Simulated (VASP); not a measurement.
The system is ScF3.

```
Sc F
1.0
     4.01245    0.00000    0.00000
     0.00000    4.01245    0.00000
     0.00000    0.00000    4.01245
Sc F
1 3
Direct
  0.00000 0.00000 0.00000
  0.00000 0.00000 0.50000
  0.00000 0.50000 0.00000
  0.50000 0.00000 0.00000
```

Base run:

- Program: VASP 6.6.1
- Functional: rSCAN
- Potentials or basis: VASP PAW PBE potentials, release 64 (Sc_sv, F)
- Cutoff: 520 eV
- k mesh: 7 × 7 × 7
- Occupations: fermi-dirac, width 0.05 eV
- Spin: no spin polarisation

Its results: band gap on the k mesh 7.07 eV, indirect (least direct gap 7.57 eV); pressure 1.5 GPa.

**Question.** After a change of settings the same cell gave: band gap on the k mesh 6.35 eV, indirect (least direct gap 6.83 eV); pressure 5.9 GPa. Which change was it?
A. functional from rSCAN to PBE; occupations from fermi-dirac, width 0.05 eV to gaussian, width 0.011 eV
B. functional from rSCAN to BLYP
C. functional from rSCAN to r2SCAN; further incar settings from ALGO = Normal; EDIFF = 1e-06 to ALGO = Normal; EDIFF = 1e-06; NBANDS = 24
D. functional from rSCAN to TPSS; further incar settings from ALGO = Normal; EDIFF = 1e-06 to ALGO = Normal; EDIFF = 1e-07; NBANDS = 24

**Answer.** B.

rSCAN gives the wider gap, since meta-GGAs in the generalised Kohn-Sham scheme recover part of the derivative discontinuity.

Caveats: the PAW data sets were made with another functional, which shifts forces and pressure a little.

Timing: 9 timed runs behind this (inputs of 4 atoms) took 11 s to 3.1 min of wall time each (median 53 s), on one MPI rank of Intel Xeon 6975P-C (Granite Rapids). Of these: PBE single point, 11 s; BLYP band structure, 39 s; TPSS band structure, 2.6 min; rSCAN band structure, 2.9 min; SCAN band structure, 3.1 min; r2SCAN band structure, 3.1 min. Each time covers all that its run computed. The hosts were shared with other jobs, which can slow a run.
